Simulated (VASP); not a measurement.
# MgSe (Fm-3m) in VASP: a series of runs

One crystal, MgSe, is run at these levels: PBE, PBE0; tasks: single point, relaxation of cell and atoms.

Everything below comes from runs of VASP 6.6.1. Logs are shortened: lines on timing, memory, paths and dates and some standing lists are left out, and cuts for length are marked.

### 1 The structure

Symmetry: Fm-3m, No. 225, cubic system. Conventional cell: a = 5.451 Å, b = 5.451 Å, c = 5.451 Å, α = 90.00°, β = 90.00°, γ = 90.00°. Se (site symmetry m-3m) is surrounded by 6 Mg at 2.73 Å. Mg (site symmetry m-3m) has 6 Se at 2.73 Å as nearest neighbours.

### 2 Single point, PBE

File INCAR:

```
SYSTEM = MgSe
ALGO = Fast ; EDIFF = 1E-6
ENCUT = 520 ; GGA = PE
ISIF = 2 ; ISMEAR = 0
LASPH = .True. ; LCHARG = .False.
LREAL = .False. ; LWAVE = .False.
NELM = 100 ; PREC = Accurate
SIGMA = 0.014
```

File KPOINTS:

```
k-points
0
Gamma
  8 8 8
  0 0 0
```

File POSCAR:

```
MgSe
1.0
    0.0000000000      2.7255000000      2.7255000000
    2.7255000000      0.0000000000      2.7255000000
    2.7255000000      2.7255000000      0.0000000000
Se Mg
1 1
Direct
    0.5000000000      0.5000000000      0.5000000000
    0.0000000000      0.0000000000      0.0000000000
```

Potentials or basis: VASP PAW PBE potentials, release 64 (Se, Mg).

Started as:

```
$ cat potpaw_PBE.64/Se/POTCAR potpaw_PBE.64/Mg/POTCAR > POTCAR
$ mpirun -np 1 vasp_std > vasp.out
```

OUTCAR:

```text
SYSTEM = MgSe
   EDIFF = 1E-6
   ENCUT = 520
   GGA = PE
   ISIF = 2
   ISMEAR = 0
   LASPH = .True.
   LREAL = .False.
   NELM = 100
   PREC = Accurate

 ion  position               nearest neighbor table
   1  0.500  0.500  0.500-   2 2.73   2 2.73   2 2.73   2 2.73   2 2.73   2 2.73
   2  0.000  0.000  0.000-   1 2.73   1 2.73   1 2.73   1 2.73   1 2.73   1 2.73

  LATTYP: Found a face centered cubic cell.
 ALAT       =     5.4510000000

  Lattice vectors:

 A1 = (   0.0000000000,   2.7255000000,   2.7255000000)
 A2 = (   2.7255000000,   0.0000000000,   2.7255000000)
 A3 = (   2.7255000000,   2.7255000000,   0.0000000000)

Analysis of symmetry for initial positions (statically):
=====================================================================
 Subroutine PRICEL returns:
 Original cell was already a primitive cell.

 Routine SETGRP: Setting up the symmetry group for a
 face centered cubic supercell.

 Subroutine GETGRP returns: Found 48 space group operations
 (whereof 48 operations were pure point group operations)
 out of a pool of 48 trial point group operations.

The static configuration has the point symmetry O_h .

Analysis of symmetry for dynamics (positions and initial velocities):
=====================================================================
 Subroutine PRICEL returns:
 Original cell was already a primitive cell.

 Routine SETGRP: Setting up the symmetry group for a
 face centered cubic supercell.

 Subroutine GETGRP returns: Found 48 space group operations
 (whereof 48 operations were pure point group operations)
 out of a pool of 48 trial point group operations.

The dynamic configuration has the point symmetry O_h .

 Subroutine INISYM returns: Found 48 space group operations
 (whereof 48 operations are pure point group operations),
 and found     1 'primitive' translations

----------------------------------------------------------------------------------------

                                     Primitive cell

  volume of cell :      40.4919

  direct lattice vectors                    reciprocal lattice vectors
     0.000000000  2.725500000  2.725500000    -0.183452578  0.183452578  0.183452578
     2.725500000  0.000000000  2.725500000     0.183452578 -0.183452578  0.183452578
     2.725500000  2.725500000  0.000000000     0.183452578  0.183452578 -0.183452578

  length of vectors
     3.854439064  3.854439064  3.854439064     0.317749185  0.317749185  0.317749185

  position of ions in fractional coordinates (direct lattice)
     0.500000000  0.500000000  0.500000000
     0.000000000  0.000000000  0.000000000

  ion indices of the primitive-cell ions
   primitive index   ion index
[... 83 lines left out ...]
   TEBEG  =    0.0;   TEEND  =   0.0 temperature during run
   PSTRESS=    0.0 pullay stress
   NELECT =       8.0000    total number of electrons
   NUPDOWN=      -1.0000    fix difference up-down
   EMIN   =  10.00;   EMAX   =-10.00  energy-range for DOS
   EFERMI =   0.00;   METHOD = LEGACY
   ISMEAR =     0;   SIGMA  =   0.01  broadening in eV -4-tet -1-fermi 0-gaus
   EFERMI_NEDOS =   21; number of points for ismear=-14 and -15
   IALGO  =     68    algorithm
   IMIX   =      4    mixing-type and parameters
     AMIX     =   0.40;   BMIX     =  1.00
     AMIX_MAG =   1.60;   BMIX_MAG =  1.00
  volume/ion in A,a.u.               =      20.25       136.63
  Fermi-wavevector in a.u.,A,eV,Ry     =   0.953488  1.801831 12.369596  0.909140
  Thomas-Fermi vector in A             =   2.082148
   LORBIT       =      0    0 simple, 1 ext, 2 COOP (PROOUT), +10 PAW based schemes
   GGA     = PE    functional components
   LHFCALC =     F    Hartree Fock is set to
   AEXX    =    0.0000 exact exchange contribution
   IVDW    =     0    specifies the selected vdW correction
   LEPSILON=     F    determine dielectric tensor
   LRPA    =     F    only Hartree local field effects (RPA)
 non-spin polarized calculation
 RMM-DIIS sequential band-by-band and
 Gauss-broadening in eV      SIGMA  =   0.01
  energy-cutoff  :      520.00
  volume of cell :       40.49
 maximum number of plane-waves:      1106
 NGX is ok and might be reduce to    30
   NGX = 15   NGY = 15   NGZ = 15

 number of electron       8.0000001 magnetization

 Free energy of the ion-electron system (eV)
  ---------------------------------------------------
  ext. energy  EPLUGINS =         0.00000000
  ---------------------------------------------------
  free energy    TOTEN  =        -7.48343244 eV

  energy without entropy =       -7.48343244  energy(sigma->0) =       -7.48343244

 E-fermi :   3.3333     XC(G=0):  -9.4896

 val. band max:        3.2291629312   @ k =   0.0000   0.0000   0.0000
 cond. band min:       5.0303304129   @ k =   0.5000   0.5000   0.0000
 fundamental gap:      1.8011674816
 Fermi energy:         3.3332697887

 k-point     1 :       0.0000    0.0000    0.0000
  band No.  band energies     occupation
      1      -9.7151      2.00000
      2       3.2292      2.00000
      3       3.2292      2.00000
      4       3.2292      2.00000
      5       5.8258      0.00000
      6      10.6401      0.00000
      7      10.6401      0.00000
      8      10.6401      0.00000
[... 243 lines left out ...]
 k-point    24 :      -0.3750    0.2500    0.1250
  band No.  band energies     occupation
      1      -8.4236      2.00000
      2      -1.2042      2.00000
      3       1.0002      2.00000
      4       2.0128      2.00000
      5       7.9702      0.00000
      6       8.6510      0.00000
      7      10.9893      0.00000
      8      12.3051      0.00000

 [... further k-points ...]

------------------------ aborting loop because EDIFF is reached ----------------------------------------

  FORCE on cell =-STRESS in cart. coord.  units (eV):
  Direction    XX          YY          ZZ          XY          YZ          ZX
  --------------------------------------------------------------------------------------
  -------------------------------------------------------------------------------------
  Total        0.4752326      0.4752326      0.4752326      0.0000000      0.0000000      0.0000000
  in kB       18.8039144     18.8039144     18.8039144      0.0000000      0.0000000      0.0000000
  external PRESSURE =      18.8039144 kB  Pullay stress =       0.0000000 kB

 VOLUME and BASIS-vectors are now :
 -----------------------------------------------------------------------------
  energy-cutoff  :      520.00
  volume of cell :       40.49
      direct lattice vectors                 reciprocal lattice vectors
     0.000000000  2.725500000  2.725500000    -0.183452578  0.183452578  0.183452578
     2.725500000  0.000000000  2.725500000     0.183452578 -0.183452578  0.183452578
     2.725500000  2.725500000  0.000000000     0.183452578  0.183452578 -0.183452578

 POSITION                                       TOTAL-FORCE (eV/Angst)
 -----------------------------------------------------------------------------------
      2.72550      2.72550      2.72550         0.000000     -0.000000     -0.000000
      0.00000      0.00000      0.00000        -0.000000      0.000000      0.000000
 -----------------------------------------------------------------------------------
    total drift:                               -0.000000     -0.000000      0.000000

  FREE ENERGIE OF THE ION-ELECTRON SYSTEM (eV)
  ---------------------------------------------------
  free  energy   TOTEN  =        -7.4834324366 eV

  energy  without entropy=       -7.4834324366  energy(sigma->0) =       -7.48343244
```

OSZICAR:

```text
N       E                     dE             d eps       ncg     rms          rms(c)
DAV:   1     0.246395272774E+02    0.24640E+02   -0.36591E+03   472   0.810E+02
DAV:   2    -0.683728504031E+01   -0.31477E+02   -0.30497E+02   632   0.104E+02
DAV:   3    -0.777980793899E+01   -0.94252E+00   -0.94252E+00   536   0.250E+01
DAV:   4    -0.778299416622E+01   -0.31862E-02   -0.31862E-02   752   0.168E+00
DAV:   5    -0.778299654302E+01   -0.23768E-05   -0.23768E-05   536   0.359E-02    0.298E+00
RMM:   6    -0.752543667538E+01    0.25756E+00   -0.26897E-01   468   0.289E+00    0.191E+00
RMM:   7    -0.748445888083E+01    0.40978E-01   -0.19918E-01   478   0.261E+00    0.902E-01
RMM:   8    -0.748397860374E+01    0.48028E-03   -0.12497E-02   491   0.895E-01    0.215E-01
RMM:   9    -0.748340778940E+01    0.57081E-03   -0.18562E-03   525   0.316E-01    0.786E-02
RMM:  10    -0.748343501346E+01   -0.27224E-04   -0.25472E-04   549   0.131E-01    0.530E-02
RMM:  11    -0.748343315532E+01    0.18581E-05   -0.17954E-05   546   0.428E-02    0.865E-03
RMM:  12    -0.748343243656E+01    0.71876E-06   -0.29713E-06   481   0.157E-02
   1 F= -.74834324E+01 E0= -.74834324E+01  d E =-.446844E-28
```

stdout:

```text
POSCAR found type information on POSCAR SeMg
 POSCAR found :  2 types and       2 ions
 scaLAPACK will be used
 LDA part: xc-table for (Slater+PW92), standard interpolation
 POSCAR, INCAR and KPOINTS ok, starting setup
 FFT: planning ... GRIDC
 FFT: planning ... GRID_SOFT
 FFT: planning ... GRID
 WAVECAR not read
 entering main loop
```

Wall time 6.2 s (1 thread of Intel Xeon 6975P-C (Granite Rapids), shared host); peak memory 0.16 GiB.

What came out:

| Quantity | Value |
| --- | --- |
| Free energy | -7.4834 eV |
| Pressure | 1.9 GPa |
| Band gap on the k mesh | 1.80 eV, indirect (least direct gap 2.60 eV) |

Levels at points of the mesh, in eV from the valence-band top:
```tsv
k point	band 1	band 2	band 3	band 4	band 5	band 6	band 7	band 8
(0.00, 0.00, 0.00)	-12.94	0.00	0.00	0.00	2.60	7.41	7.41	7.41
(0.50, 0.00, 0.00)	-11.82	-4.95	-0.58	-0.58	3.83	6.10	6.10	8.63
(0.50, 0.50, 0.00)	-11.50	-4.27	-1.79	-1.79	1.80	3.96	11.75	12.18
```

A k mesh can miss the band edges.

### 3 Relaxation of cell and atoms, PBE0

POSCAR is that of step 2.

File INCAR.step1:

```
SYSTEM = MgSe
ALGO = Normal
EDIFF = 1E-5
ENCUT = 600
GGA = PE
ISMEAR = -1
LASPH = .True.
LCHARG = .False.
LREAL = .False.
LWAVE = .True.
NELM = 80
PREC = Accurate
SIGMA = 0.05
```

File INCAR.step2:

```
SYSTEM = MgSe
AEXX = 0.25
ALGO = Normal
EDIFF = 1E-6
EDIFFG = -0.01
ENCUT = 600
GGA = PE
HFRCUT = -1
IBRION = 2
ISIF = 3
ISMEAR = -1
ISTART = 1
LASPH = .True.
LCHARG = .False.
LHFCALC = .True.
LREAL = .False.
LWAVE = .False.
NELM = 80
NSW = 40
PREC = Accurate
PRECFOCK = Fast
SIGMA = 0.05
```

File KPOINTS:

```
k-points
0
Gamma
  4 4 4
  0 0 0
```

Potentials or basis: VASP PAW PBE potentials, release 64 (Se, Mg).

Started as:

```
$ cat potpaw_PBE.64/Se/POTCAR potpaw_PBE.64/Mg/POTCAR > POTCAR
$ cp INCAR.step1 INCAR
$ mpirun -np 1 vasp_std > vasp.out
$ cp INCAR.step2 INCAR
$ mpirun -np 1 vasp_std > vasp.out
```

Wall time 2.2 min (1 thread of Intel Xeon 6975P-C (Granite Rapids), shared host); peak memory 0.19 GiB.

It converged, with:

```
Free energy                            : -9.2494 eV
Relaxed volume                         : 20.41 Å³/atom
Relaxed cell                           : a = 3.865 Å, b = 3.865 Å, c = 3.865 Å, α = 60.00°, β = 60.00°, γ = 60.00°
Space group after relaxing (to 0.05 Å) : Fm-3m (No. 225)
Energy gained by relaxing              : 0.3 meV/atom
Ionic steps                            : 3
Pressure after relaxing                : 0.0 GPa
Band gap on the k mesh                 : 3.35 eV, indirect (least direct gap 4.25 eV)
```

The path:
| step | energy change (eV) | largest force (eV/Å) | pressure (GPa) | volume (Å³) |
| --- | --- | --- | --- | --- |
| 1 | 0.0000 | 0.0000 | 0.56 | 40.49 |
| 2 | -0.0005 | 0.0000 | -0.13 | 40.91 |
| 3 | -0.0006 | 0.0000 | 0.00 | 40.83 |

Final structure:
```yaml
crystal:
  lattice:
    - [0.00000, 2.73301, 2.73301]
    - [2.73301, 0.00000, 2.73301]
    - [2.73301, 2.73301, 0.00000]
  atoms:
    - { symbol: Se, position: [0.50000, 0.50000, 0.50000] }
    - { symbol: Mg, position: [0.00000, 0.00000, 0.00000] }
```

Levels at points of the mesh, in eV from the valence-band top:
| k point | band 2 | band 3 | band 4 | band 5 | band 6 | band 7 |
| --- | --- | --- | --- | --- | --- | --- |
| (0.00, 0.00, 0.00) | 0.00 | 0.00 | 0.00 | 4.25 | 9.18 | 9.18 |
| (0.50, 0.00, 0.00) | -5.40 | -0.63 | -0.63 | 5.45 | 7.84 | 7.84 |
| (0.50, 0.50, 0.00) | -4.67 | -1.95 | -1.95 | 3.35 | 5.54 | 13.83 |

Caveat: the k mesh is coarse (spacing up to 0.50 Å⁻¹), so the values aren't converged, least of all with exact exchange; the PAW data sets were made with another functional, which shifts forces and pressure a little. A k mesh can miss the band edges.

### 4 Single point, PBE0, spin-orbit coupling, no magnetisation

POSCAR is that of step 3.

File INCAR.step1:

```
SYSTEM = MgSe
ALGO = Normal
EDIFF = 1E-5
ENCUT = 520
GGA = PE
GGA_COMPAT = .FALSE.
ISIF = 2
ISMEAR = -1
LASPH = .TRUE.
LORBIT = 11
LREAL = .FALSE.
LSORBIT = .TRUE.
LWAVE = .TRUE.
MAGMOM = 0 0 0 0 0 0
NELM = 80
PREC = Accurate
SIGMA = 0.05
```

File INCAR.step2:

```
SYSTEM = MgSe
AEXX = 0.25
ALGO = Normal
EDIFF = 1E-6
ENCUT = 520
GGA = PE
GGA_COMPAT = .FALSE.
ISIF = 2
ISMEAR = -1
ISTART = 1
LASPH = .TRUE.
LCHARG = .TRUE.
LHFCALC = .TRUE.
LORBIT = 11
LREAL = .FALSE.
LSORBIT = .TRUE.
LVHAR = .TRUE.
LWAVE = .FALSE.
MAGMOM = 0 0 0 0 0 0
NELM = 80
PREC = Accurate
PRECFOCK = Fast
SIGMA = 0.05
```

File KPOINTS:

```
k-points
0
G
  4 4 4
  0 0 0
```

Started as:

```
$ cat potpaw_PBE.64/Se/POTCAR potpaw_PBE.64/Mg/POTCAR > POTCAR
$ cp INCAR.step1 INCAR
$ mpirun -np 1 vasp_ncl > vasp.out
$ cp INCAR.step2 INCAR
$ mpirun -np 1 vasp_ncl > vasp.out
```

Wall time 2.5 min (1 thread of Intel Xeon 6975P-C (Granite Rapids), shared host); peak memory 0.27 GiB.

The run converged. Its results:

```
Free energy                                           : -9.2967 eV
Pressure                                              : 0.6 GPa
Valence electrons inside the program's atomic spheres : Se 4.02; Mg 0.29
```

Caveat: the k mesh is coarse (spacing up to 0.50 Å⁻¹), so the values aren't converged, least of all with exact exchange; the PAW data sets were made with another functional, which shifts forces and pressure a little.

### 5 The reference run

An earlier run on the cell as given: functional PBE; potentials or basis VASP PAW PBE potentials, release 64 (Se, Mg); cutoff 520 eV; k mesh 8 × 8 × 8; occupations fermi-dirac, width 0.05 eV; no spin polarisation.

* Pressure: 1.9 GPa
* Band gap on the k mesh: 1.80 eV, indirect (least direct gap 2.60 eV)

### 6 The runs side by side

| task | level | spin | cell | k mesh | cutoff (eV) | smearing | grid for exact exchange (PRECFOCK) | exchange at q = 0 | mesh quality | gap on the mesh (eV) | pressure (GPa) |
| --- | --- | --- | --- | --- | --- | --- | --- | --- | --- | --- | --- |
| single point | PBE | off | as given | 8 × 8 × 8 | 520 | gaussian 0.014 eV | - | - | not flagged | 1.80 | 1.9 |
| relaxation of cell and atoms | PBE0 | off | relaxed | 4 × 4 × 4 | 600 | fermi-dirac 0.05 eV | Fast | truncated | coarse | 3.35 | 0.0 |
| single point | PBE0 | SOC, no magnetisation | as given | 4 × 4 × 4 | 520 | fermi-dirac 0.05 eV | Fast | default | coarse | - | 0.6 |
| single point | PBE | off | as given | 8 × 8 × 8 | 520 | fermi-dirac 0.05 eV | - | - | not flagged | 1.80 | 1.9 |

Alike in all rows: potentials or basis VASP PAW PBE potentials, release 64 (Se, Mg).

Caveats: some runs use coarse meshes; the PAW data sets were made with another functional, which shifts forces and pressure a little (some runs).

Total energies depend on the potentials used, so only differences within one code and one set of settings carry meaning.
